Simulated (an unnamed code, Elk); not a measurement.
Code against code: NbRu (P4/mmm)

```yaml
crystal:
  lattice:
    - [3.00000, 0.00000, 0.00000]
    - [0.00000, 3.00000, 0.00000]
    - [0.00000, 0.00000, 3.38000]
  atoms:
    - { symbol: Nb, position: [0.00000, 0.00000, 0.00000] }
    - { symbol: Ru, position: [0.50000, 0.50000, 0.50000] }
```

Cell and positions are as listed in the database, not relaxed. Both programs use PBEsol, scalar-relativistic bands, a 10×10×8 mesh for the density and a 16×16×16 mesh for the levels. Elk 11.2.3 with local patches: APW+lo, RKmax 7.5, extra and conduction local orbitals on the fine mesh. The unnamed code: LAPW with a basis error target of 1 meV/atom.

Problem. How do the interband spectra along x compare, as means of ε₂ over windows of 3 eV (independent particles; Gaussian lines of σ = 0.15 eV in the unnamed code, Lorentzian lines of half width 0.14 eV in Elk)?

Solution. 

| window (eV) | Elk | unnamed code | unnamed code/Elk |
| --- | --- | --- | --- |
| 3 to 6 | 16.71 | 17.08 | 1.02 |
| 6 to 9 | 3.62 | 3.30 | 0.91 |
| 9 to 12 | 1.76 | 1.65 | 0.94 |
| 12 to 15 | 2.24 | 2.24 | 1.00 |
| 15 to 18 | 2.81 | 2.90 | 1.03 |

Lorentzian tails move some weight between windows, most of all next to a gap or a strong peak.

Problem. And the Drude plasma energy along x?

Solution. Elk's sum at the mesh points (smearing 0.14 eV) gives 7.45 eV, the unnamed code's at the mesh points (smearing 0.027 eV) 7.70 eV, and a sum over the unnamed code's slopes with each state quadratic over its cell 7.61 eV. Sums at mesh points hang on mesh and smearing, so their spread is mostly sampling and not basis.

Limits of these numbers: these sums move with the mesh, by several per cent and more for small sheets.

Wall times with 2 atoms in the input: PBEsol band structure in the unnamed code, 1.9 min on one thread of Intel Xeon 6975P-C (Granite Rapids). The times give a sense of scale. The hosts were shared, and the unnamed code was a development build.
